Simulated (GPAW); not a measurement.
# AlP (F-43m) in GPAW: notebook

One crystal, AlP, is run at these levels: PBE; tasks: dielectric tensor.

Everything below comes from runs of GPAW 26.7.0. Logs are shortened: lines on timing, memory, paths and dates and some standing lists are left out, and cuts for length are marked. The log counts tension as positive stress, the text compression.

**Measured values to compare with.**

From a printed reference work, textbook, for a bulk crystal of AlP: high-frequency dielectric constant 7.56.

The runs below are set against these values where they give the same quantity.

### Step 1. The structure

It takes space group F-43m (No. 216, cubic). The conventional cell has a = 5.523 Å, b = 5.523 Å, c = 5.523 Å, α = 90.00°, β = 90.00°, γ = 90.00°. P (site symmetry -43m) has 4 Al at 2.39 Å as nearest neighbours. Al (site symmetry -43m) is surrounded by 4 P at 2.39 Å.

### Step 2. Dielectric tensor, PBE

File run.py:

```python
import numpy as np
from ase import Atoms
from ase.dft.bandgap import bandgap
from ase.io import write
from gpaw import GPAW, PW
from gpaw.response.df import DielectricFunction

atoms = Atoms(['P', 'Al'],
              cell=[[0.0, 2.7613659551, 2.7613659551],
                    [2.7613659551, 0.0, 2.7613659551],
                    [2.7613659551, 2.7613659551, 0.0]],
              scaled_positions=[[0.75, 0.75, 0.75],
                                [0.0, 0.0, 0.0]],
              pbc=True)

calc = GPAW(mode=PW(500),
            xc='PBE',
            kpts={'size': (7, 7, 7), 'gamma': True},
            occupations={'name': 'fermi-dirac', 'width': 0.001},
            nbands=11,
            convergence={'density': 1e-06},
            maxiter=150,
            txt='gpaw.txt')
atoms.calc = calc
energy = atoms.get_potential_energy()
calc.write('gs.gpw')
write('result.traj', atoms)
print(f'Energy: {energy:.6f} eV')
print('Fermi level:', round(calc.get_fermi_level(), 4), 'eV')
print(f'Gap: {bandgap(calc)[0]:.4f} eV, direct: {bandgap(calc, direct=True)[0]:.4f} eV')

for size in [(21, 21, 21)]:
    name = 'x'.join(str(n) for n in size)
    dense = calc.fixed_density(kpts={'size': size, 'gamma': True},
                               nbands=30, convergence={'bands': 24, 'eigenstates': 1e-7},
                               update_fermi_level=True, txt=f'dense-{name}.txt')
    dense.write(f'{name}.gpw', mode='all')
    df = DielectricFunction(f'{name}.gpw', frequencies=np.array([0.0]), hilbert=False, eta=0.001,
                            ecut=80, nbands=24, intraband=False, txt=f'df-{name}.txt')
    for xc in ['RPA']:
        for direction in ['x', 'y', 'z', [0, 1, 1], [1, 0, 1], [1, 1, 0]]:
            e0, e = df.get_macroscopic_dielectric_constant(xc=xc, direction=direction)
            print(f'{name} {xc} {direction}: {e0:.4f} without, {e:.4f} with local fields')
```

Potentials or basis: GPAW PAW data sets (gpaw-data 1.2.1), pw.

On the command line:

```console
OMP_NUM_THREADS=1 python run.py
```

gpaw.txt:

```text
__  _  _
 | _ |_)|_||  |
 |__||  | ||/\| - 26.7.0

Input parameters:
  mode=PW(ecut=500.0),
  convergence={'density': 1e-06},
  kpts=MonkhorstPack(size=(7, 7, 7), gamma=True),
  maxiter=150,
  nbands=11,
  occupations=Occupations(name='fermi-dirac', width=0.001),
  xc=XC(name='PBE')

Diagonalizing LCAO Hamiltonian
Converting LCAO to pw mode

                    P

       Al

Atoms  # Å, Bohr magnetons
|   | symbol |        x |        y |        z |    initial magnetic moments |
|---|--------|----------|----------|----------|-----------------------------|
| 0 |      P | 4.142049 | 4.142049 | 4.142049 | ( 0.0000,  0.0000,  0.0000) |
| 1 |     Al | 0.000000 | 0.000000 | 0.000000 | ( 0.0000,  0.0000,  0.0000) |

Unit cell  # Å
| periodic |        x |        y |        z |  lengths |    angles |
|----------|----------|----------|----------|----------|-----------|
|      yes | 0.000000 | 2.761366 | 2.761366 | 3.905161 | 60.000000 |
|      yes | 2.761366 | 0.000000 | 2.761366 | 3.905161 | 60.000000 |
|      yes | 2.761366 | 2.761366 | 0.000000 | 3.905161 | 60.000000 |

Number of symmetries: 24
Symmetry operations  # r_c * U_cc + t_c -> r_c
|    | kind |            matrix            |
|----|------|------------------------------|
|  0 |  E   |  1, 0, 0,  0, 1, 0,  0, 0, 1 |
|  1 |  σ   |  1, 0, 0,  0, 0, 1,  0, 1, 0 |
|  2 |  σ   |  1, 0,-1,  0, 1,-1,  0, 0,-1 |
|  3 |  C3  |  1, 0,-1,  0, 0,-1,  0, 1,-1 |
|  4 |  C3  |  1,-1, 0,  0,-1, 1,  0,-1, 0 |
|  5 |  σ   |  1,-1, 0,  0,-1, 0,  0,-1, 1 |
|  6 |  σ   |  0, 1, 0,  1, 0, 0,  0, 0, 1 |
|  7 |  C3  |  0, 1, 0,  0, 0, 1,  1, 0, 0 |
|  8 |  C2  |  0, 1,-1,  1, 0,-1,  0, 0,-1 |
|  9 |  S4  |  0, 1,-1,  0, 0,-1,  1, 0,-1 |
| 10 |  C3  |  0, 0, 1,  1, 0, 0,  0, 1, 0 |
| 11 |  σ   |  0, 0, 1,  0, 1, 0,  1, 0, 0 |
| 12 |  S4  |  0, 0,-1,  1, 0,-1,  0, 1,-1 |
| 13 |  C3  |  0, 0,-1,  0, 1,-1,  1, 0,-1 |
| 14 |  S4  |  0,-1, 1,  1,-1, 0,  0,-1, 0 |
| 15 |  C2  |  0,-1, 1,  0,-1, 0,  1,-1, 0 |
| 16 |  C3  |  0,-1, 0,  1,-1, 0,  0,-1, 1 |
| 17 |  S4  |  0,-1, 0,  0,-1, 1,  1,-1, 0 |
| 18 |  S4  | -1, 1, 0, -1, 0, 1, -1, 0, 0 |
| 19 |  C3  | -1, 1, 0, -1, 0, 0, -1, 0, 1 |
| 20 |  C3  | -1, 0, 1, -1, 1, 0, -1, 0, 0 |
| 21 |  S4  | -1, 0, 1, -1, 0, 0, -1, 1, 0 |
| 22 |  σ   | -1, 0, 0, -1, 1, 0, -1, 0, 1 |
| 23 |  C2  | -1, 0, 0, -1, 0, 1, -1, 1, 0 |

BZ-sampling:
  Number of BZ points: 343
  Number of IBZ points: 20

  Monkhorst-Pack size: [7, 7, 7]
  Monkhorst-Pack shift: [0, 0, 0]

K-points  # in reciprocal-cell coordinates
|     |                                coordinates |     weight |
|-----|--------------------------------------------|------------|
|   0 | (  0.00000000,   0.00000000,   0.00000000) | 0.00291545 |
|   1 | (  0.14285714,   0.14285714,   0.00000000) | 0.01749271 |
|   2 | (  0.14285714,   0.14285714,   0.14285714) | 0.02332362 |
|   3 | (  0.28571429,   0.14285714,   0.14285714) | 0.03498542 |
|   4 | (  0.28571429,   0.28571429,   0.00000000) | 0.01749271 |
|   5 | (  0.28571429,   0.28571429,   0.14285714) | 0.06997085 |
|   6 | (  0.28571429,   0.28571429,   0.28571429) | 0.02332362 |
|   7 | (  0.42857143,  -0.28571429,  -0.28571429) | 0.03498542 |
|   8 | (  0.42857143,   0.28571429,  -0.42857143) | 0.13994169 |
|   9 | (  0.42857143,   0.28571429,  -0.28571429) | 0.06997085 |
| ... |                                            |            |
|  19 | (  0.42857143,   0.42857143,   0.42857143) | 0.02332362 |

Plane wave coefficients: 1078
Cutoff: 500.0 eV

Spin-components: 1 (collinear spins)
Bands:           11
Projectors:      10
Spin-degeneracy: 2
Datatype:        complex128

Parallelization:
  kpt:    1
  domain: 1
  band:   1

Density:
  Valence electrons: 8.0
  Components: 1
  Grid points: [21 21 21]
  Charge: 0.0  # |e|

Potential:
  Grid points: [21 21 21]

species:
  P:
    name:    Phosphorus
    Z:       15.0
    valence: 5
    core:    10
    charge:  0.0  # [|e|]
    compensation charges:
      type: gauss
      rc: 0.30  # [Å]
      lmax: 2
    cutoffs:
      filter: 1.69  # [Å]
      core: 1.81  # [Å]
    projectors
    | kind |    occ | energy [eV] | rcut [Å] |
    |------|--------|-------------|----------|
    |   3s |  2.000 |     -13.968 |    0.953 |
    |   3p |  3.000 |      -5.506 |    0.953 |
    |    s |        |      13.244 |    0.953 |
    |    p |        |      21.705 |    0.953 |
    |    d |        |       0.000 |    0.953 |

    Using partial waves for P as LCAO basis

  Al:
    name:    Aluminium
    Z:       13.0
    valence: 3
    core:    10
    charge:  0.0  # [|e|]
    compensation charges:
      type: gauss
      rc: 0.34  # [Å]
      lmax: 2
    cutoffs:
      filter: 1.91  # [Å]
      core: 2.36  # [Å]
    projectors
    | kind |    occ | energy [eV] | rcut [Å] |
    |------|--------|-------------|----------|
    |   3s |  2.000 |      -7.753 |    1.085 |
    |   3p |  1.000 |      -2.712 |    1.085 |
    |    s |        |      19.459 |    1.085 |
    |    p |        |      24.499 |    1.085 |
    |    d |        |       0.000 |    1.085 |

    Using partial waves for Al as LCAO basis

Reference energy: -15906.336924  # eV

eigensolver:
  PPCG
  Converge bands: occupied
  niter=2

density mixing:
  MSR1-Mixer
  Pratt-step length: 0.05
  Maximum mixing coefficient: 0.75
  Old densities: 10
  SVD Regularization: 0.005
  Good broyden scale: 1.0
  Trust region scale: 1.0
  Backstep threshold: 4.0
  History deletion threshold: 6.0
  Fourier metric: weight=20.0, sigma=0.015

occupation numbers:
  Fermi-Dirac:
    width: 0.0010  # eV

poisson solver:
  ecut: 4000.0  # eV

xc functional:
  name: PBE with 2 nearest neighbor stencil

convergence criteria:
- Maximum integral of absolute [dens]ity change: 1e-06 electrons / valence electron
- Maximum [total energy] change in last 3 cyles: 0.0005 eV / valence electron
- Maximum integral of absolute [eigenst]ate change: 4e-08 eV^2 / valence electron
maximum number of iterations: 150

SCF iterations
|iter     | |      energy | eigst |  dens |
|---------|-|-------------|-------|-------|
|iter:   1| |  -10.569616 | -0.24 |       |
|iter:   2| |  -10.524109 | -2.32 | -0.78 |
|iter:   3| |  -10.333303 | -1.79 | -0.81 |
|iter:   4| |  -10.334976 | -3.32 | -1.48 |
|iter:   5| |  -10.335277c| -4.37 | -2.05 |
|iter:   6| |  -10.335320c| -5.81 | -2.76 |
|iter:   7| |  -10.335321c| -7.39 | -3.70 |
|iter:   8| |  -10.335321c| -8.65c| -4.24 |
|iter:   9| |  -10.335321c| -8.93c| -5.11 |
|iter:  10| |  -10.335321c| -9.60c| -5.73 |
|iter:  11| |  -10.335321c|-10.52c| -6.72c|

Converged in 11 steps
Energy contributions relative to reference atoms: (reference = -15906.336924)

Energy contributions:
  Kinetic:          11.757101
  Coulomb:         -10.544858
  Zero:             -0.018734
  External:          0.000000
  Xc:              -11.528830
  Entropy:          -0.000000
  Spinorbit:         0.000000
  ----------------------------
  Free energy:     -10.335321
  Extrapolated:    -10.335321

dipole moment: (-6.573630, -6.573630, -6.573630)  # |e|*Ang

Fermi level: 5.085
Eigenvalues  # (at kpt = [0.000, 0.000, 0.000])
| band index |      eig [eV] | occ [0-2] |
|------------|---------------|-----------|
|          0 |        -7.358 |     2.000 |
|          1 |         3.956 |     2.000 |
|          2 |         3.956 |     2.000 |
|          3 |         3.956 |     2.000 |
|          4 |         6.966 |     0.000 |
|          5 |         8.465 |     0.000 |
|          6 |         8.465 |     0.000 |
|          7 |         8.465 |     0.000 |
|          8 |        12.723 |     0.000 |
|          9 |        12.723 |     0.000 |
|         10 |        14.034 |     0.000 |

Gap: 1.763 eV
Transition (v -> c):
  (s=0, k=0, n=3, [0.00, 0.00, 0.00]) -> (s=0, k=16, n=4, [0.43, 0.43, 0.00])
Direct/indirect transitions are different
Direct gap: 3.010 eV
Transition at: (s=0, k=0, n=3, [0.00, 0.00, 0.00])
# Writing to gs.gpw (mode='')
```

It took 6.3 min on 1 thread of Intel Xeon at 2.50GHz (Skylake/Cascade Lake), shared host; peak memory 0.48 GiB.

What came out:

* Free energy: -10.3353 eV
* Band gap on the k mesh: 1.76 eV, indirect (least direct gap 3.01 eV)
* Electronic dielectric tensor (diagonal): 7.50

Electronic dielectric tensor:
```
7.50 0.00 0.00
0.00 7.50 0.00
0.00 0.00 7.50
```

Caveat: the long-wavelength limit can be off by a per cent or two; an odd mesh through Γ misses points on the zone boundary, where band edges often lie.

### Step 3. Dielectric tensor, PBE

This run uses another cell than the first one, of 21.46 Å³/atom, 1.019 times its volume.

run.py: that of step 2 with these lines changed.

```diff
@@ -8,5 +8,5 @@
 atoms = Atoms(['P', 'Al'],
-              cell=[[0.0, 2.7613659551, 2.7613659551],
-                    [2.7613659551, 0.0, 2.7613659551],
-                    [2.7613659551, 2.7613659551, 0.0]],
+              cell=[[0.0, 2.7789547475, 2.7789547475],
+                    [2.7789547475, 0.0, 2.7789547475],
+                    [2.7789547475, 2.7789547475, 0.0]],
               scaled_positions=[[0.75, 0.75, 0.75],
```

Potentials or basis: GPAW PAW data sets (gpaw-data 1.2.1), pw.

On the command line:

```console
OMP_NUM_THREADS=1 python run.py
```

gpaw.txt:

```text
__  _  _
 | _ |_)|_||  |
 |__||  | ||/\| - 26.7.0

Input parameters:
  mode=PW(ecut=500.0),
  convergence={'density': 1e-06},
  kpts=MonkhorstPack(size=(7, 7, 7), gamma=True),
  maxiter=150,
  nbands=11,
  occupations=Occupations(name='fermi-dirac', width=0.001),
  xc=XC(name='PBE')

Diagonalizing LCAO Hamiltonian
Converting LCAO to pw mode

                    P

       Al

Atoms  # Å, Bohr magnetons
|   | symbol |        x |        y |        z |    initial magnetic moments |
|---|--------|----------|----------|----------|-----------------------------|
| 0 |      P | 4.168432 | 4.168432 | 4.168432 | ( 0.0000,  0.0000,  0.0000) |
| 1 |     Al | 0.000000 | 0.000000 | 0.000000 | ( 0.0000,  0.0000,  0.0000) |

Unit cell  # Å
| periodic |        x |        y |        z |  lengths |    angles |
|----------|----------|----------|----------|----------|-----------|
|      yes | 0.000000 | 2.778955 | 2.778955 | 3.930035 | 60.000000 |
|      yes | 2.778955 | 0.000000 | 2.778955 | 3.930035 | 60.000000 |
|      yes | 2.778955 | 2.778955 | 0.000000 | 3.930035 | 60.000000 |

Number of symmetries: 24
Symmetry operations  # r_c * U_cc + t_c -> r_c
|    | kind |            matrix            |
|----|------|------------------------------|
|  0 |  E   |  1, 0, 0,  0, 1, 0,  0, 0, 1 |
|  1 |  σ   |  1, 0, 0,  0, 0, 1,  0, 1, 0 |
|  2 |  σ   |  1, 0,-1,  0, 1,-1,  0, 0,-1 |
|  3 |  C3  |  1, 0,-1,  0, 0,-1,  0, 1,-1 |
|  4 |  C3  |  1,-1, 0,  0,-1, 1,  0,-1, 0 |
|  5 |  σ   |  1,-1, 0,  0,-1, 0,  0,-1, 1 |
|  6 |  σ   |  0, 1, 0,  1, 0, 0,  0, 0, 1 |
|  7 |  C3  |  0, 1, 0,  0, 0, 1,  1, 0, 0 |
|  8 |  C2  |  0, 1,-1,  1, 0,-1,  0, 0,-1 |
|  9 |  S4  |  0, 1,-1,  0, 0,-1,  1, 0,-1 |
| 10 |  C3  |  0, 0, 1,  1, 0, 0,  0, 1, 0 |
| 11 |  σ   |  0, 0, 1,  0, 1, 0,  1, 0, 0 |
| 12 |  S4  |  0, 0,-1,  1, 0,-1,  0, 1,-1 |
| 13 |  C3  |  0, 0,-1,  0, 1,-1,  1, 0,-1 |
| 14 |  S4  |  0,-1, 1,  1,-1, 0,  0,-1, 0 |
| 15 |  C2  |  0,-1, 1,  0,-1, 0,  1,-1, 0 |
| 16 |  C3  |  0,-1, 0,  1,-1, 0,  0,-1, 1 |
| 17 |  S4  |  0,-1, 0,  0,-1, 1,  1,-1, 0 |
| 18 |  S4  | -1, 1, 0, -1, 0, 1, -1, 0, 0 |
| 19 |  C3  | -1, 1, 0, -1, 0, 0, -1, 0, 1 |
| 20 |  C3  | -1, 0, 1, -1, 1, 0, -1, 0, 0 |
| 21 |  S4  | -1, 0, 1, -1, 0, 0, -1, 1, 0 |
| 22 |  σ   | -1, 0, 0, -1, 1, 0, -1, 0, 1 |
| 23 |  C2  | -1, 0, 0, -1, 0, 1, -1, 1, 0 |

BZ-sampling:
  Number of BZ points: 343
  Number of IBZ points: 20

  Monkhorst-Pack size: [7, 7, 7]
  Monkhorst-Pack shift: [0, 0, 0]

K-points  # in reciprocal-cell coordinates
[... 59 lines left out ...]
    |    d |        |       0.000 |    0.953 |

    Using partial waves for P as LCAO basis

  Al:
    name:    Aluminium
    Z:       13.0
    valence: 3
    core:    10
    charge:  0.0  # [|e|]
    compensation charges:
      type: gauss
      rc: 0.34  # [Å]
      lmax: 2
    cutoffs:
      filter: 1.91  # [Å]
      core: 2.36  # [Å]
    projectors
    | kind |    occ | energy [eV] | rcut [Å] |
    |------|--------|-------------|----------|
    |   3s |  2.000 |      -7.753 |    1.085 |
    |   3p |  1.000 |      -2.712 |    1.085 |
    |    s |        |      19.459 |    1.085 |
    |    p |        |      24.499 |    1.085 |
    |    d |        |       0.000 |    1.085 |

    Using partial waves for Al as LCAO basis

Reference energy: -15906.336924  # eV

eigensolver:
  PPCG
  Converge bands: occupied
  niter=2

density mixing:
  MSR1-Mixer
  Pratt-step length: 0.05
  Maximum mixing coefficient: 0.75
  Old densities: 10
  SVD Regularization: 0.005
  Good broyden scale: 1.0
  Trust region scale: 1.0
  Backstep threshold: 4.0
  History deletion threshold: 6.0
  Fourier metric: weight=20.0, sigma=0.015

occupation numbers:
  Fermi-Dirac:
    width: 0.0010  # eV

poisson solver:
  ecut: 4000.0  # eV

xc functional:
  name: PBE with 2 nearest neighbor stencil

convergence criteria:
- Maximum integral of absolute [dens]ity change: 1e-06 electrons / valence electron
- Maximum [total energy] change in last 3 cyles: 0.0005 eV / valence electron
- Maximum integral of absolute [eigenst]ate change: 4e-08 eV^2 / valence electron
maximum number of iterations: 150

SCF iterations
|iter     | |      energy | eigst |  dens |
|---------|-|-------------|-------|-------|
|iter:   1| |  -10.560045 | -0.25 |       |
|iter:   2| |  -10.514874 | -2.32 | -0.78 |
|iter:   3| |  -10.327346 | -1.81 | -0.81 |
|iter:   4| |  -10.328884 | -3.34 | -1.49 |
|iter:   5| |  -10.329154c| -4.37 | -2.06 |
|iter:   6| |  -10.329199c| -5.78 | -2.76 |
|iter:   7| |  -10.329200c| -7.36 | -3.72 |
|iter:   8| |  -10.329200c| -8.31c| -4.28 |
|iter:   9| |  -10.329200c| -8.76c| -5.08 |
|iter:  10| |  -10.329200c| -9.66c| -5.83 |
|iter:  11| |  -10.329200c|-10.48c| -6.68c|

Converged in 11 steps
Energy contributions relative to reference atoms: (reference = -15906.336924)

Energy contributions:
  Kinetic:          10.130917
  Coulomb:          -9.241470
  Zero:             -0.017545
  External:          0.000000
  Xc:              -11.201102
  Entropy:          -0.000000
  Spinorbit:         0.000000
  ----------------------------
  Free energy:     -10.329200
  Extrapolated:    -10.329200

dipole moment: (-6.655756, -6.655756, -6.655756)  # |e|*Ang

Fermi level: 4.847
Eigenvalues  # (at kpt = [0.000, 0.000, 0.000])
| band index |      eig [eV] | occ [0-2] |
|------------|---------------|-----------|
|          0 |        -7.415 |     2.000 |
|          1 |         3.795 |     2.000 |
|          2 |         3.795 |     2.000 |
|          3 |         3.795 |     2.000 |
|          4 |         6.645 |     0.000 |
|          5 |         8.277 |     0.000 |
|          6 |         8.277 |     0.000 |
|          7 |         8.277 |     0.000 |
|          8 |        12.539 |     0.000 |
|          9 |        12.539 |     0.000 |
|         10 |        13.744 |     0.000 |

Gap: 1.793 eV
Transition (v -> c):
  (s=0, k=0, n=3, [0.00, 0.00, 0.00]) -> (s=0, k=16, n=4, [0.43, 0.43, 0.00])
Direct/indirect transitions are different
Direct gap: 2.850 eV
Transition at: (s=0, k=0, n=3, [0.00, 0.00, 0.00])
# Writing to gs.gpw (mode='')
```

df-21x21x21.txt:

```text
FrequencyGridDescriptor(from 0.000 to 0.000 eV, 1 points)
FrequencyGridDescriptor(from 0.000 to 0.000 eV, 1 points)

Calculating chi0 body with:
    Ground state adapter containing:
    Number of spins: 1
    Number of kpoints: 9261
    Number of irreducible kpoints: 286
    Number of completely occupied states: 4
    Number of partially occupied states: 4

    Linear response parametrization:
    q_c: [0.0, 0.0, 0.0]
    Number of frequency points: 1
    Planewave cutoff: 80.0
    Number of bands: 24
    Number of planewaves: 65
    Broadening (eta): 0.001

Integrating chi0 body.

Symmetries of q_c:
    Direct symmetries (Uq -> q): 24
    Indirect symmetries (TUq -> q): 24
In total 48 allowed symmetries.

Integral kind: response function

Calculating chi0 optical extensions with:
    Ground state adapter containing:
    Number of spins: 1
    Number of kpoints: 9261
    Number of irreducible kpoints: 286
    Number of completely occupied states: 4
    Number of partially occupied states: 4

    Linear response parametrization:
    Number of frequency points: 1
    Planewave cutoff: 80.0
    Number of bands: 24
    Number of planewaves: 65
    Broadening (eta): 0.001
Integrating chi0 head and wings.

Symmetries of q_c:
    Direct symmetries (Uq -> q): 24
    Indirect symmetries (TUq -> q): 24
In total 48 allowed symmetries.

Integral kind: response function wings

Finished calculating chi0
```

Run time: 6.5 min. Hardware: 1 thread of Intel Xeon at 2.50GHz (Skylake/Cascade Lake), shared host; peak memory 0.48 GiB.

What came out:

```yaml
Free_energy: -10.3292 eV
Band_gap_on_the_k_mesh: 1.79 eV, indirect (least direct gap 2.85 eV)
Electronic_dielectric_tensor_diagonal: 7.53
```

Electronic dielectric tensor:
```
7.53 0.00 0.00
0.00 7.53 0.00
0.00 0.00 7.53
```

Caveat: the long-wavelength limit can be off by a per cent or two; an odd mesh through Γ misses points on the zone boundary, where band edges often lie.

[end of part 1 of 3]
